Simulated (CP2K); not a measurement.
# SnS2 (Berndtite-2T) under changes of volume

One of the cells (22.432 Å³/atom); the others are scaled copies at fixed shape and fractional positions:

```
CELL_PARAMETERS angstrom
3.63900 0.00000 0.00000
-1.81950 3.15147 0.00000
0.00000 0.00000 5.86800
ATOMIC_POSITIONS crystal
Sn 0.00000 0.00000 0.00000
S 0.66667 0.33333 0.75000
S 0.33333 0.66667 0.25000
```

* Program: CP2K 2026.2
* Functional: PBE
* Potentials or basis: POTENTIAL_UZH Sn GTH-PBE-q4, S GTH-PBE-q6; TZVP-MOLOPT-PBE-GTH basis
* Density cutoff: 6123 eV
* k mesh: 8 × 8 × 5
* Occupations: fermi-dirac, width 0.05 eV
* Spin: no spin polarisation

```tsv
volume (Å³/atom)	energy over the lowest point (meV/atom)	pressure (GPa)	gap on the mesh (eV)	largest force (eV/Å)
21.086	102.52	12.5	1.50	1.214
21.535	71.12	10.0	1.46	0.966
21.983	46.26	7.8	1.42	0.736
22.432	?	?	?	?
22.880	13.58	4.0	1.34	0.327
23.329	4.65	2.4	1.30	0.145
23.778	0.00	0.9	1.26	0.023
```

Task: What does the run at 22.432 Å³/atom give?

Result: Energy over the lowest point 27.27 meV/atom; pressure 5.8 GPa; gap on the mesh 1.38 eV; largest force 0.523 eV/Å.

Worked out: A Birch-Murnaghan fit of order 3 (a polynomial in V^(-2/3)) to the other rows has its minimum at 24.09 Å³/atom, just outside them, with B0 = V·E''(V) = 69 GPa and B' = 4.5 at fixed shape and positions, which overstates the stiffness. It gives 27.27 meV/atom at 22.432 Å³/atom, against the run's 27.27, and -dE/dV = 5.8 GPa, against 5.8. A straight line through the other rows of the gap, of slope -2 eV per unit of ln V, gives 1.38 eV, against the run's 1.38.

Energies are extrapolated to zero smearing.

Caveats: spin-orbit coupling is left out, which moves the levels of the heavy elements; an odd mesh through Γ misses points on the zone boundary, where band edges often lie; this functional lacks dispersion, which binds the layers, so the pressure and a relaxed spacing across them are unreliable; the basis of atomic orbitals isn't converged, which shifts pressures, moduli and gaps; forces of over 1 eV/Å show positions far from the minimum, so gaps and moduli don't describe the material at rest (some runs).

Cost: 7 timed runs behind this (PBE single point; inputs of 3 atoms) needed 25 to 38 s of wall time each (median 29 s), on one thread of AMD EPYC 7R43 (Zen 3). Launch command: `OMP_NUM_THREADS=1 cp2k.psmp -i sns2_eos.inp -o sns2_eos.out`. The hosts were shared with other jobs.
